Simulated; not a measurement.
**ZnAg: moving Ag off its site**

ZnAg, Pm-3m, a = 3.156 Å (as given, not relaxed at this level: -3.9 GPa). The structure is a COD entry; whether it is the stable form wasn't checked. The program: PBEsol, PAW, 420 eV, Γ-centred 16×16×16 mesh on 2 atoms, Gaussian smearing 0.15 eV; no spin polarisation.

```
CELL_PARAMETERS angstrom
3.15600 0.00000 0.00000
0.00000 3.15600 0.00000
0.00000 0.00000 3.15600
ATOMIC_POSITIONS crystal
Zn 0.50000 0.50000 0.50000
Ag 0.00000 0.00000 0.00000
```

Atom 2 (Ag) moves by x along the unit vector (-0.577, -0.577, -0.577), with its periodic images; all else is held. y is the free energy of the cell over the start, F the force along the path summed over the moved atoms. Symmetry makes y even in x.

| x (Å) | y (meV) | F (eV/Å) |
| --- | --- | --- |
| -0.1000 | ? | ? |
| -0.0500 | 4.03 | 0.16 |
| 0.0000 | 0.00 | 0.00 |
| 0.0125 | 0.25 | -0.04 |
| 0.0250 | 1.01 | -0.08 |
| 0.0375 | 2.26 | -0.12 |
| 0.0625 | 6.31 | -0.20 |
| 0.0750 | 9.12 | -0.25 |
| 0.0875 | 12.45 | -0.29 |

Q: Fit y = c2 x² + c4 x⁴ to the energies of the other rows, give the force constant, and predict energy and force of the missing row.

A: Least squares on the rows shown. y = 1605.3 x² + 2745.6 x⁴. The force constant is 2 c2 = 3.21 eV/Å², for the cell as given, at -3.9 GPa (for all images moving together, not for a lone atom). With two atoms in a cubic cell this is the optical mode at Γ (in a metal it hangs on mesh and smearing): ω = 521.5 √(2 c2/μ) = 146 cm⁻¹ for μ = 40.71 u. The force −dy/dx at the missing row is 0.33 eV/Å (computed 0.33). At x = -0.1000 the fit asked for gives 16.33 meV. The run gave 16.33 meV, the same to the digits shown.

Run times: 9 of the runs behind this (PBEsol single point; inputs of 2 atoms) took 7.4 to 60 s of wall time each (median 43 s), on one thread of Arm Neoverse N1 or Arm Neoverse V2. Launch command: `dft run input.yaml --threads 1 --pin off --max-ram 2560MiB --backend cpu --events-out ev --progress --plain --runs-dir out`. The hosts were shared, so the times are rough. The program was a development build.
